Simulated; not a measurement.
# MgH2O2: the band gap up the ladder of functionals

The task here is to estimate one member of a computed series from the others.

Program: an electronic-structure code. PAW datasets, plane waves. Calculated at 0 K for a non-magnetic cell.

### The structure to begin with

The cell was relaxed beforehand with r2SCAN+rVV10.

It is trigonal, P-3m1 (No. 164); conventional cell a = 3.134 Å, c = 4.613 Å, 7.85 Å³ an atom. Near Mg stand 6 O at 2.09 Å; near H stand 1 O at 0.96 Å; near O stand 1 H at 0.96 Å.

As a file:

```cif
data_structure
_symmetry_space_group_name_H-M 'P-3m1'
_symmetry_Int_Tables_number 164
_cell_length_a 3.1337
_cell_length_b 3.1337
_cell_length_c 4.6125
_cell_angle_alpha 90.000
_cell_angle_beta 90.000
_cell_angle_gamma 120.000
_cell_volume 39.23
loop_
_atom_site_label
_atom_site_type_symbol
_atom_site_symmetry_multiplicity
_atom_site_Wyckoff_symbol
_atom_site_fract_x
_atom_site_fract_y
_atom_site_fract_z
_atom_site_occupancy
Mg1 Mg 1 a 0.00000 0.00000 0.00000 1
H1 H 2 d 0.33333 0.66667 0.43326 1
O1 O 2 d 0.33333 0.66667 0.22488 1
```

The first run:

Contents of input.yaml:

```yaml
crystal:
  lattice:
    - [3.1337094863, 0.0, 0.0]
    - [-1.5668547432, 2.7138720232, 0.0]
    - [0.0, 0.0, 4.612510072]
  atoms:
    - { symbol: Mg, position: [0.0, 0.0, 0.0] }
    - { symbol: H, position: [0.3333333333, 0.6666666667, 0.4332629185] }
    - { symbol: H, position: [0.6666666667, 0.3333333333, 0.5667370815] }
    - { symbol: O, position: [0.3333333333, 0.6666666667, 0.2248826237] }
    - { symbol: O, position: [0.6666666667, 0.3333333333, 0.7751173763] }
kpoints:
  mp_grid: { grid: [12, 12, 6] }
  band_path:
    path:
      - [[0.0, 0.0, 0.0], [0.5, 0.0, 0.0], [0.333333333333, 0.333333333333, 0.0], [0.0, 0.0, 0.0], [0.0, 0.0, 0.5], [0.5, 0.0, 0.5], [0.333333333333, 0.333333333333, 0.5], [0.0, 0.0, 0.5]]
      - [[0.5, 0.0, 0.5], [0.5, 0.0, 0.0]]
      - [[0.333333333333, 0.333333333333, 0.5], [0.333333333333, 0.333333333333, 0.0]]
    npoints: 10
hamiltonian:
  xc: pbe
scf:
  occupations: { method: fermi_dirac, width: 0.02 }
  n_extra_bands: 5
output:
  forces: true
  stress: true
  eigenvalues: true
```

Among the steps run: PBE band path; r2SCAN; HSE06; PBE0 at the same geometry; LDA at the same geometry; G0W0 on PBE; Single point with DDH-PBE0; LC-ωPBE.

One of the session's tables, all rows but one given; the rest of the session is left out.

| level | gap (eV) |
| --- | --- |
| PBE | 4.60 |
| r2SCAN | ? |
| HSE06 | 6.45 |
| PBE0 | 7.19 |
| LDA | 4.34 |
| G0W0@PBE (117 empty bands) | 7.37 |
| DDH-PBE0 | 8.54 |
| LC-ωPBE | 12.12 |

Q: Estimate the row for r2SCAN from the others.

The run gave: gap (eV): 5.32. In the column «gap (eV)» it lies between PBE (4.60) and HSE06 (6.45).

Meshes: PBE 12×12×6, r2SCAN 12×12×6, HSE06 6×6×4, PBE0 6×6×4, LDA 12×12×6, DDH-PBE0 6×6×4, LC-ωPBE 6×6×4.

To keep in mind: G0W0 here is at a finite number of bands, screening cutoff and k mesh, not at the basis limit. Warnings in the runs' records: stress exchange threshold loose, stress scf threshold loose.
